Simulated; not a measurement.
## How much do the gradients of ThSiO₄ depend on the method?

Cell: an entry of the Crystallography Open Database (COD), its atoms then relaxed with PBE in this cell.

Space group P2_1/c (No. 14); a = 6.5000, b = 6.9740, c = 8.0973 Å, β = 125.95°.

```csv
site,Wyckoff,site symmetry,x,y,z
Th,4e,1,0.8160,0.1542,0.7173
Si,4e,1,0.3105,0.1627,0.6981
O9,4e,1,0.1066,0.3405,0.6111
O13,4e,1,0.3460,0.1066,0.5198
O17,4e,1,0.6044,0.2141,0.8813
O21,4e,1,0.8233,0.4974,0.7506
```

One atom of each set is listed.

First run. Method: Kohn–Sham DFT, PBE, plane waves and PAW, scalar-relativistic, 420 eV cutoff, Γ-centred 4×3×3 k-points, Fermi–Dirac smearing 0.02 eV.

| site | V_zz (10²¹ V/m²) | η |
| --- | --- | --- |
| Th | 34.1 | 0.47 |
| Si | -1.89 | 0.52 |
| O9 | 3.21 | 0.32 |
| O13 | 3.46 | 0.55 |
| O17 | 4.21 | 0.63 |
| O21 | 4.57 | 0.48 |

Second run. The same atoms and settings, except that spin–orbit coupling is included (fully relativistic PAW files).

Q: Given the first result, estimate the second.

A: 

| site | V_zz | η | change of V_zz |
| --- | --- | --- | --- |
| Th | 34.7 | 0.47 | +0.63 |
| Si | -1.88 | 0.52 | +0.01 |
| O9 | 3.21 | 0.32 | 0.00 |
| O13 | 3.47 | 0.56 | +0.01 |
| O17 | 4.23 | 0.64 | +0.02 |
| O21 | 4.59 | 0.49 | +0.02 |

The largest change of V_zz is on Th, from 34.1 to 34.7. In per cent, |V_zz| changes by +2 on Th, 0 on Si, 0 on O (all sites that start above 0.5).

Timing: of two timed runs behind this (inputs of 24 atoms), the shorter needed 3.5 min of wall time and the longer 10 min, on one thread of Intel Xeon Platinum 8175M (Skylake/Cascade Lake). Launch command: `dft run input.yaml --threads 1 --pin off --max-ram 3072MiB --backend cpu --events-out ev --progress --plain --runs-dir out`. The hosts were shared, so the times are rough. The program was a development build.
